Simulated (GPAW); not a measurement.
The system is NbRh.

```xyz
4
Lattice="4.5100 0.0000 0.0000 0.0000 2.8130 0.0000 0.0000 0.0000 4.8080" Properties=species:S:1:pos:R:3 pbc="T T T"
Rh    3.3825    1.4065    1.5770
Rh    1.1275    1.4065    3.2310
Nb    3.3825    0.0000    3.9329
Nb    1.1275    0.0000    0.8751
```

Base run:

* Program: GPAW 26.7.0
* Functional: r2SCAN
* Potentials or basis: GPAW PAW data sets (gpaw-data 1.2.1)
* Cutoff: 600 eV
* Basis: pw
* k mesh: 5 × 7 × 5
* Occupations: fermi-dirac, width 0.05 eV
* Spin: no spin polarisation
* Hubbard terms: Nb d U = 3 eV, Rh d U = 3 eV

Its results: band gap on the k mesh none (metal or under the smearing width); pressure 9.9 GPa; largest force 0.920 eV/Å.

Question: The run is repeated on the same cell with these changes: hubbard terms from Nb d U = 3 eV, Rh d U = 3 eV to Nb d U = 4 eV, Rh d U = 4 eV. What comes out?

Answer: Band gap on the k mesh none (metal or under the smearing width); pressure 11.0 GPa; largest force 1.132 eV/Å.

Caveats: the PAW data sets were made with another functional, which shifts forces and pressure a little; U without spin polarisation on a metal has little footing; the U is typed as a test and isn't derived for this compound.

Of two timed runs behind this (r2SCAN+U single point; inputs of 4 atoms), the shorter needed 5.9 min of wall time and the longer 6.3 min, on one thread of Arm Neoverse V2. The hosts were shared with other jobs, which can slow a run.
